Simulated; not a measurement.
# Compressing MgZn$_{2}$O$_{3}$: a fit and a missing row

MgZn$_{2}$O$_{3}$, P-3m1, a = 3.048 Å, c = 7.438 Å. The structure is a Materials Project entry; whether it is the stable form wasn't checked. The program: PBE, PAW, 420 eV, Γ-centred 12×12×4 mesh on 6 atoms, Gaussian smearing 0.02 eV; no spin polarisation. Shape and atoms are relaxed at each volume; pressure is positive in compression.

```
V (Å³/atom) P (GPa)
      8.777        ?
      9.076    18.49
      9.375    11.30
      9.674     5.20
      9.973     0.00
     10.273    -4.42
     10.572    -8.18
     10.971   -12.34
```

**Question.** Take V0 = 9.973 Å³/atom, fit the third-order Birch–Murnaghan form to the other rows, and predict the missing pressure.

**Answer.** With the Eulerian strain f = ½[(V0/V)^(2/3) − 1] and y = P/[3f(1 + 2f)^(5/2)], the form is the line y = B0 + 1.5 B0 (B0′ − 4) f. Rows (f, y): 0.03242, 162.5; 0.02104, 161.5; 0.01025, 160.7; -0.00978, 158.3; -0.01907, 157.6; -0.03080, 156.6. Means f = 0.0006767, y = 159.53; Σ(Δf)² = 0.003004, ΣΔfΔy = 0.2888; the slope is their ratio. y = 159.5 + 96.14 f GPa, so B0 = 159.5 GPa and B0′ = 4 + 2 × (96.14)/(3 × 159.5) = 4.40. At V = 8.777, f = 0.04445, y = 163.77 and P = 27.02 GPa. The run gave 26.97 GPa, so the fit is 0.05 GPa too high, a small miss on the scale of the series.

Wall times with 6 atoms in the input, where recorded: PBE cell relaxation, 12 s on 4 threads of Arm Neoverse V2; PBE fixed-volume relaxation (7 runs), 19 to 25 s each on one thread (processor not recorded). The times give a sense of scale, and aren't a controlled comparison. Some hosts were shared with other jobs. The program was a development build.
